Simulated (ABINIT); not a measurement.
Crystal: NbRu.

```
Ru Nb
1.0
     2.32893   -1.63712    0.00000
     2.32893    1.63712    0.00000
    -0.01449    0.00000    4.23709
Ru Nb
1 1
Direct
  0.50000 0.50000 0.50000
  0.00000 0.00000 0.00000
```

The cell comes from a database or a generator and needn't be the stable form of this composition.

Base run:

```yaml
Program: ABINIT 10.8.3 (patched build)
Functional: PBE
Potentials_or_basis: JTH PAW PBE v2.0
Cutoff: 517 eV
k_mesh: 10 × 10 × 6
Occupations: fermi-dirac, width 0.05 eV
Spin: no spin polarisation
```

Its results: band gap on the k mesh none (metal or under the smearing width); pressure -2.8 GPa.

**Question.** The run is repeated on the same cell with these changes: functional from PBE to WC. What comes out?

**Answer.** Band gap on the k mesh none (metal or under the smearing width); pressure -8.8 GPa.

WC binds more tightly than PBE, so the same cell stands under less pressure.

Caveats: the PAW data sets were made with another functional, which shifts forces and pressure a little (some runs).

Wall-clock times with 2 atoms in the input: WC single point, 80 s; PBE single point, 81 s. They ran on one thread of Arm Neoverse V2. Launch command: `abinit run.abi > log 2>&1`. The times give a sense of scale, and aren't a controlled comparison. The hosts were shared, so the times are rough.
